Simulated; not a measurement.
The cell is COD entry 1540314, as deposited and not checked against the literature; nothing was relaxed.

A run on LiPd: DFT, PBE, all-electron LAPW, scalar-relativistic. The input:

```yaml
crystal:
  lattice:
    - [2.7669990074, 0.0, 0.0]
    - [-1.3834995037, 2.3962914327, 0.0]
    - [0.0, 0.0, 4.149]
  atoms:
    - { symbol: Li, position: [0.6666666667, 0.3333333333, 0.0] }
    - { symbol: Pd, position: [0.0, 0.0, 0.5] }
kpoints:
  mp_grid: { grid: [14, 14, 8] }
scf:
  occupations: { method: fermi_dirac, width: 0.05 }
hamiltonian:
  xc: pbe
  pseudopotentials:
    kind: all_electron
    lapw: { basis_error: 0.00025, muffin_tin_radii: { Li: 1.466, Pd: 1.466 } }
output:
  forces: true
  stress: true
  eigenvalues: true
```

Is the run sound, and if not, why?

No. The program refused the input. The typed spheres overlap: twice 1.466 Å exceeds the shortest distance, 2.618 Å; smaller radii, or none typed, cure it. It says:
```
Error: `kind: all_electron` solves this crystal on LAPW (the input types lapw, or this build lists no dataset of some species for it), and no LAPW basis is found for it: the given muffin-tin radii of Li and Li, or the smallest supported ones, add up to 2.932 Å, and 2.767 Å are free between these atoms; give smaller radii, or leave one out; where each species has a listed dataset, leave lapw and dirac_shells out and run without spin–orbit coupling, or set another kind (and leave the keys of all_electron out)
```
 The same cell converged in the base run, which differs by not having this change: all sphere radii typed as 1.466 A.
